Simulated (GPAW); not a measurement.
Runs of GPAW 26.7.0 on CuCl2. It takes space group P4/mmm (No. 123, tetragonal). Conventional cell: a = 4.521 Å, b = 4.521 Å, c = 4.318 Å, α = 90.00°, β = 90.00°, γ = 90.00°. Cu (site symmetry 4/mmm) has 4 Cl at 2.26 Å as nearest neighbours. Cl (site symmetry mmm) is surrounded by 2 Cu at 2.26 Å. Measurements of this composition are mostly on another form, of space group No. 12.

```csv
task,level,potentials or basis,cell,k mesh,optimizer,fmax,max steps,convergence,band path,gap on the mesh (eV),pressure (GPa),relaxed volume (Å³/atom)
relaxation of cell and atoms,PBEsol+D3(BJ),"PAW data sets generated in the run's folder for this functional, pw",relaxed,5 × 5 × 5,BFGS,0.02 eV/Å,60,density=1e-05 forces=0.0001,-,none,0.0,23.72
relaxation of cell and atoms,PBEsol+D3(BJ)+ATM,"PAW data sets generated in the run's folder for this functional, pw",relaxed,5 × 5 × 5,BFGS,0.02 eV/Å,60,density=1e-05 forces=0.0001,-,none,0.0,(b)
band structure,LDA,"the program's PAW data sets (release 1.2.1) made for this functional, pw",as given,5 × 5 × 5,-,-,-,-,"GXMGZRAZ,XR,MA",-,-3.2,-
single point,PBEsol,"PAW data sets generated in the run's folder for this functional, pw",as given,6 × 6 × 6,-,-,-,-,-,none,(a),-
relaxation of cell and atoms,PBEsol+D4,"PAW data sets generated in the run's folder for this functional, pw",relaxed,5 × 5 × 5,BFGS,0.02 eV/Å,60,density=1e-05 forces=0.0001,-,none,0.0,24.38
relaxation of cell and atoms,PBEsol+D3,"PAW data sets generated in the run's folder for this functional, pw",relaxed,5 × 5 × 5,BFGS,0.02 eV/Å,60,density=1e-05 forces=0.0001,-,none,0.0,23.97
relaxation of cell and atoms,PBEsol,"PAW data sets generated in the run's folder for this functional, pw",relaxed,5 × 5 × 5,BFGS,0.02 eV/Å,60,density=1e-05 forces=0.0001,-,none,0.1,28.65
```

Alike in all rows: no spin polarisation; cutoff (eV) 600; smearing fermi-dirac 0.05 eV.

**Question.** Fill in the values left out.

**Answer.** (a) -1.3; (b) 23.94.

Caveats: with this Cu data set, volumes or pressures lay over 1.5 % or 2 GPa off other programs in two to four cells of ten; an odd number of electrons without spin polarisation forces a metal; a magnetic or distorted state may lie lower; the run has no spin polarisation; semilocal functionals often make such compounds metallic where correlation or magnetic order opens a gap, which also shifts bond lengths; the real-space grid changes only in steps as the cell moves (some runs); the volume moved by over 15 % at a fixed basis, so the end points are rough (some runs).

A k mesh can miss the band edges.

A gap of «none» marks a metal or a gap under the smearing width.

Not every run made on this cell is shown here.

Timing: 7 timed runs behind this (inputs of 3 atoms) took 53 s to 4.5 min of wall time each (median 4.5 min), on one thread of Arm Neoverse V1 or Arm Neoverse V2. For example: PBEsol single point, 53 s; PBEsol cell relaxation, 82 s; LDA band structure, 93 s; PBEsol+D4 cell relaxation, 4.5 min; PBEsol+D3(BJ) cell relaxation, 4.5 min; PBEsol+D3 cell relaxation, 4.5 min. The times give a sense of scale, and aren't a controlled comparison. The hosts were shared, so the times are rough.
